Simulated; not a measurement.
Input for the program (plane-wave DFT, PAW):

```yaml
crystal:
  lattice:
    - [0.0, 4.6742205117, 4.6742205117]
    - [4.6742205117, 0.0, 4.6742205117]
    - [4.6742205117, 4.6742205117, 0.0]
  atoms:
    - { symbol: Rb, position: [0.75, 0.75, 0.75] }
    - { symbol: Rb, position: [0.5, 0.5, 0.5] }
    - { symbol: Rb, position: [0.25, 0.25, 0.25] }
    - { symbol: Bi, position: [0.0, 0.0, 0.0] }
basis:
  ecutwfc: 420
kpoints:
  mp_grid: { grid: [8, 8, 8] }
hamiltonian:
  xc: pbe
scf:
  occupations: { method: gaussian, width: 0.1 }
output:
  forces: true
  stress: true
  eigenvalues: true
```

It can be run as
```bash
dft run input.yaml --threads 1 --pin off --backend cpu --events-out ev --progress --plain --runs-dir out  # memory cap (--max-ram) not shown
```

These are results of an electronic-structure code, DFT PBE, scalar-relativistic, plane waves, PAW, not measurements.

From the run's log, abridged:

```
Pseudopotentials: kind: paw
Pseudopotential: Rb, paw, valence charge 9, recommended cutoff 420 eV (normal)
Pseudopotential: Bi, paw, valence charge 15, recommended cutoff 420 eV (normal)
Functional definition: PBE
Crystal: 4 atoms, lattice volume = 204.248 Å³
Basis set: ecut = 420 eV, 4015 PW (Γ), exchange–correlation on 90×90×90 points (8 copies of the dense FFT grid, shifted against one another)
Bands: 26, of which v1, the nominal top of the filled ones, is band 21 counted from 1 (20 counted from 0)
Symmetry: 48 space group operations
Space group: Fm-3m (ITA 225), of the structure as read, at distance tolerance 5.9e-5 Å
k-points: 29 of 512
Initial density: superposition of atomic densities (neutral atoms: chi_scale 0, normalization atom), corrected by the library's trained network
Initial wavefunctions: pseudopotential atomic-orbital guess
Functional: x = pbe(κ = 0.804, μ = 0.21951497), c = pbe(β = 0.06672455)
SCF iter   1: F=—  HF=-22199.834030 eV  |F-HF|=—  |Δ(HF+E_count)|=         —  Δρ=1.43e-3  dr2=2.15e-2  ethr=1.77e-3  ⟨swp⟩=6.7  Hψ=3515  notcnv=0
SCF iter   2: F=—  HF=-22199.828540 eV  |F-HF|=—  |Δ(HF+E_count)|=   5.49e-3  Δρ=4.27e-4  dr2=6.21e-4  ethr=5.11e-5  ⟨swp⟩=3.0  Hψ=1610  notcnv=0
SCF iter   3: F=—  HF=-22199.828556 eV  |F-HF|=—  |Δ(HF+E_count)|=   1.62e-5  Δρ=2.12e-4  dr2=1.87e-4  ethr=1.48e-6  ⟨swp⟩=2.1  Hψ=1204  notcnv=0
SCF iter   4: F=—  HF=-22199.828632 eV  |F-HF|=—  |Δ(HF+E_count)|=   7.56e-5  Δρ=5.33e-5  dr2=1.10e-5  ethr=4.45e-7  ⟨swp⟩=3.0  Hψ=1250  notcnv=0
SCF iter   5: F=—  HF=-22199.828525 eV  |F-HF|=—  |Δ(HF+E_count)|=   1.07e-4  Δρ=8.78e-6  dr2=2.99e-7  ethr=2.63e-8  ⟨swp⟩=2.0  Hψ=1105  notcnv=0
SCF iter   6: F=-22199.828526 eV  HF=-22199.828526 eV  |F-HF|=1.42e-9  |Δ(HF+E_count)|=   1.19e-7  Δρ=1.25e-6  dr2=4.99e-9  ethr=2.38e-10  ⟨swp⟩=10.7  Hψ=4356  notcnv=0
SCF 1 converged in 6 iterations: F = -22199.828526 eV  dr2 = 4.99e-9
SCF converged after 6 iterations
Free energy (F): -22199.828526 eV
Harris-Foulkes:  -22199.828526 eV  (|F-HF|=1.42e-9)
Internal energy: -22199.827726 eV  (E = F + TS)
E sigma→0 (E₀):  -22199.828126 eV
Entropy (-TS):   -0.000800 eV (-0.200 meV/atom)
Fermi energy:    4.409282 eV
--- Per-component energies (eV) ---
  E_band       = -434.386637
  E_kinetic    = 877.933496
  E_local      = -3656.334266  (includes V_loc(G=0)·N_el)
  E_nonlocal   = 1078.084344
  E_hartree    = 1108.134377
  E_xc         = -540.887451
  E_vxc        = -552.361256  (∫ρ·V_xc dr)
  E_paw        = -18518.016981  (= ΣΔE_a)
  E_vpaw       = -397.973836  (= ΣTr[D̂ρ^β])
  E_aug_tail   = -0.000443  (compensation charges beyond the density's cutoff)
  E_ewald      = -2548.740802
  E_smearing   = -0.000800  (= −TS)
--- Forces (eV/Å), atoms counted from 1 ---
  atom   1  Rb     0.00000000     0.00000000     0.00000000
  atom   2  Rb     0.00000000     0.00000000     0.00000000
  atom   3  Rb     0.00000000     0.00000000     0.00000000
  atom   4  Bi     0.00000000     0.00000000     0.00000000
--- Stress (GPa, compression-positive) ---
       -0.560602       0.000000       0.000000
        0.000000      -0.560602       0.000000
        0.000000       0.000000      -0.560602
  P = ⅓ Tr σ = -0.5606 GPa (-5.606 kbar)
--- Band table (eV; the first three rows and the last of 29) ---
  k-point 0: bands = ["-24.2596", "-23.3804", "-23.3698", "-16.6582", "-16.6582", "-16.6582", "-16.6531", "-16.6531", "-8.3697", "-8.3697", "-8.3697", "-7.5398", "-7.5398", "-7.5398", "-7.4326", "-7.4326", "-7.4326", "-4.5297", "4.1473", "4.2086", "4.2086", "4.2086", "6.6001", "6.6001", "7.5613", "7.5613"]
  k-point 1: bands = ["-24.2595", "-23.3801", "-23.3703", "-16.6581", "-16.6581", "-16.6581", "-16.6531", "-16.6531", "-8.3712", "-8.3712", "-8.3707", "-7.5353", "-7.5353", "-7.5323", "-7.4443", "-7.4357", "-7.4357", "-4.5180", "3.6967", "4.1966", "4.1966", "4.8196", "6.6976", "6.6976", "7.3909", "7.5737"]
  k-point 2: bands = ["-24.2592", "-23.3792", "-23.3716", "-16.6581", "-16.6581", "-16.6580", "-16.6531", "-16.6531", "-8.3748", "-8.3748", "-8.3729", "-7.5235", "-7.5235", "-7.5157", "-7.4704", "-7.4442", "-7.4442", "-4.4909", "3.4062", "4.1712", "4.1712", "5.4829", "6.9485", "6.9485", "7.2184", "7.6175"]
  k-point 28: bands = ["-24.2586", "-23.3757", "-23.3757", "-16.6580", "-16.6580", "-16.6580", "-16.6531", "-16.6531", "-8.3965", "-8.3745", "-8.3745", "-7.5646", "-7.5341", "-7.4754", "-7.4754", "-7.4364", "-7.4350", "-4.4409", "3.7173", "3.7173", "4.0749", "5.8103", "6.9866", "6.9866", "7.4820", "7.8785"]
```

Self-consistency was reached.

Spin–orbit coupling is left out, which can shift energies with elements as heavy as these.

Timing: the PBE single point behind this (4 atoms in its input) took 11 s (wall time) on one thread (processor not recorded). The program was a development build.
